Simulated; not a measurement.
Li2S: the effect of functional

The system is Li2S.

```
S Li
1.0
     0.00000    2.80606    2.80606
     2.80606    0.00000    2.80606
     2.80606    2.80606    0.00000
S Li
1 2
Direct
  0.00000 0.00000 0.00000
  0.75000 0.75000 0.75000
  0.25000 0.25000 0.25000
```

The cell isn't the ideal one: volume scaled by 0.96.

Alike in all runs:

| Item | Value |
| --- | --- |
| Program | unnamed code |
| Task | single point |
| Potentials or basis | all-electron LAPW, scalar-relativistic |
| Basis error allowed | 0.002 eV/atom |
| k mesh | 8 × 8 × 8 |
| Occupations | fermi-dirac, width 0.05 eV |
| Spin | no spin polarisation |

```tsv
functional	cutoff	gap on the mesh (eV)	pressure (GPa)
LDA	157 eV (chosen from the basis error)	?	?
PBEsol	156 eV (chosen from the basis error)	3.19	1.0
r2SCAN	156 eV (chosen from the basis error)	3.85	1.9
```

Problem. What does the run with functional LDA give?

Solution. gap on the mesh 3.14 eV; pressure -1.0 GPa.

A k mesh can miss the band edges.

Wall-clock times with 3 atoms in the input: LDA single point, 1.1 s; PBEsol single point, 1.4 s; r2SCAN single point, 1.7 s. They ran on 2 threads of AMD EPYC 7R13 (Zen 3). Each time covers all that its run computed. The hosts were shared with other jobs. The program was a development build.
